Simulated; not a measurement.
The system is NbRu.

```
Ru Nb
1.0
     3.00000    0.00000    0.00000
     0.00000    3.00000    0.00000
     0.00000    0.00000    3.38000
Ru Nb
1 1
Cartesian
  1.5000 1.5000 1.6900
  0.0000 0.0000 0.0000
```

Base run:

| Quantity | Value |
| --- | --- |
| Program | unnamed code |
| Functional | PBEsol |
| Potentials or basis | built-in PAW |
| Cutoff | 420 eV |
| Density cutoff | 1680 eV |
| k mesh | 9 × 9 × 8 |
| Occupations | fermi-dirac, width 0.05 eV |
| Spin | spin-orbit coupling, no magnetisation |

Its results: band gap on the k mesh none (metal or under the smearing width); pressure 4.7 GPa.

Question: The run is repeated on the same cell with these changes: functional from PBEsol to r2SCAN; cutoff from 420 eV to 500 eV; density cutoff from 1680 eV to 2000 eV. What comes out?

Answer: Band gap on the k mesh none (metal or under the smearing width); pressure 9.9 GPa.

Caveats: the PAW data sets come from PBE, with cores solved anew for the run's functional, which leaves a small shift of forces and pressure.

Not every run made on this cell is shown here.

Wall-clock times with 2 atoms in the input: r2SCAN band structure with spin-orbit coupling, 11 s on 2 threads of AMD EPYC 9R45 (Zen 5); PBEsol band structure with spin-orbit coupling, 13 s on 2 threads of Intel Xeon 6975P-C (Granite Rapids). This isn't a like-for-like benchmark. The hosts were shared, and the program was a development build.
